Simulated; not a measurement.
Zr2Cu: all-electron results

```xyz
3
Lattice="-1.6108 1.6108 5.5891 1.6108 -1.6108 5.5891 1.6108 1.6108 -5.5891" Properties=species:S:1:pos:R:3 pbc="T T T"
Zr    0.0000    0.0000    3.8707
Zr    0.0000    0.0000    7.3074
Cu    0.0000    0.0000    0.0000
```

Atoms are numbered in the order listed.

The conventional cell has a = 3.222 Å, b = 3.222 Å, c = 11.178 Å, α = 90.00°, β = 90.00°, γ = 90.00°. Zr (atom 1) has 4 Cu at 2.85 Å and 8 Zr at 3.13 to 3.22 Å as nearest neighbours. Cu (atom 3) has 8 Zr at 2.85 Å and 4 Cu at 3.22 Å as nearest neighbours.

Structure from Materials Project entry mp-193 (possibly hypothetical), not relaxed further.

Spin polarisation is left out, and whether a magnetic state lies lower isn't shown here.

Level of theory: DFT, r2SCAN, all-electron LAPW, scalar-relativistic.

Sampling and basis: a Γ-centred 16×16×16 k mesh, Fermi–Dirac smearing of 0.08 eV, basis error target 1 meV/atom, no spin polarisation.

```json
{
  "Density of states at the Fermi level (0.2 eV bin)": "1.39 states/eV per cell",
  "Stress xx, yy, zz (compression positive)": "-0.11, -0.11, 0.04 GPa",
  "Volume per atom": "19.34 Å³",
  "Pressure at this cell": "-0.06 GPa"
}
```

(1) Give the computed value. Löwdin charges (with 0.34 e of the cell spilling out of the atomic basis, so their sizes and signs hang on that basis).

(2) Give the computed value. Band gap.

(3) Give the computed value. Largest force.

Answers

(1) Zr1 0.00, Cu3 0.34 e.

(2) none: with an odd electron count and no spin polarisation the bands can't all be full, a metal in this set-up (spin order or a larger cell could open a gap).

(3) 0.0002 Ry/bohr on Zr1.

Run time: the run behind this (3 atoms in its input) needed 3.6 min on one thread (processor not recorded). Launch command: `dft run input.yaml --threads 1 --pin off --max-ram 4096MiB --backend cpu --events-out ev --progress --plain --runs-dir out`. The program was a development build.
